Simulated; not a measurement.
# Li3As — electric field gradients

The cell is an entry of the Crystallography Open Database (COD) whose atoms were relaxed with PBE, the cell held.

```
Li As
1.0
     4.38700    0.00000    0.00000
    -2.19350    3.79925    0.00000
     0.00000    0.00000    7.81000
Li As
6 2
Cartesian
  0.0000 0.0000 1.9525
  0.0000 0.0000 5.8575
  0.0000 2.5328 4.5665
  2.1935 1.2664 0.6615
  0.0000 2.5328 7.1485
  2.1935 1.2664 3.2435
  0.0000 2.5328 1.9525
  2.1935 1.2664 5.8575
```

Atom numbers follow the list; atoms alike are taken as one site, whose name carries the number of the first.

The numbers come from a DFT calculation (PBE, plane waves and PAW (field gradients read without the response of the frozen cores, which leaves them typically 4 to 6 % off), scalar-relativistic, 420 eV cutoff, Γ-centred 7×7×4 k-points, Fermi–Dirac smearing 0.02 eV).

V_zz is the principal component of the electric field gradient with the largest magnitude, η = (V_xx − V_yy)/V_zz and C_Q = eQV_zz/h. ν_Q = 3|C_Q|/[2I(2I − 1)].

Li-6: I = 1, Q = -0.8080 mb; ⁷⁵As: I = 3/2, Q = 311.0 mb. Q values from Pyykkö, Mol. Phys. 116, 1328 (2018).

```csv
site,atoms (order as listed),first shell,C_Q (MHz),η,ν_Q (MHz)
Li1,"1, 2",3 As at 2.53 Å,-0.005,0.00,0.008
Li3,"3, 4, 5, 6","1 Li at 2.58 Å, 4 As at 2.61–2.84 Å; also 6 Li at 2.84–2.86 Å",0.001,0.00,0.002
As,"7, 8",11 Li at 2.53–2.84 Å,18.2,0.00,9.08
```

An axis of threefold or higher order runs through Li1, Li3 and As, so V_zz lies along it and η is zero.

With a gap of 0.9 eV on this mesh, small gradients can still move by 0.1 × 10²¹ V/m² or more as the k-mesh gets denser.

The relaxation (3 steps) took 5.7 s of wall time (5.6 s of CPU time) and 0.48 GiB at its peak, on 1 thread of AMD EPYC 9R45 (Zen 5) (x86_64; 16 cores open to the job, memory cap 3.0 GiB, no GPU), a shared host with a load of 0.4 a core.
